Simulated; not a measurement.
## SiC with Sb replacing C: what each run costs

SiC with Sb replacing C, cell charge +1. Cell: 48 atoms, space group P3m1, a = 6.190 Å, b = 6.190 Å, c = 15.170 Å, α = 90.00°, β = 90.00°, γ = 120.00°.

All runs are DFT with the program on 1 thread of Arm Neoverse V1 (aarch64; 8 cores open to the job, memory cap 3.0 GiB, no GPU), a shared host.

Q: Rank the runs by wall time, shortest first.
A. relaxation of the ions, PBE, 420 eV, 4×4×2 k-points, smearing 0.01 eV
B. single point, PBE, 420 eV, 4×4×2 k-points, smearing 0.01 eV
C. single point at relaxed positions, r2SCAN, 500 eV, 4×4×2 k-points, smearing 0.01 eV

A: B (1.9 min, 1.1 GiB), C (3.8 min, 2 GiB), A (6.5 min, 1.2 GiB).
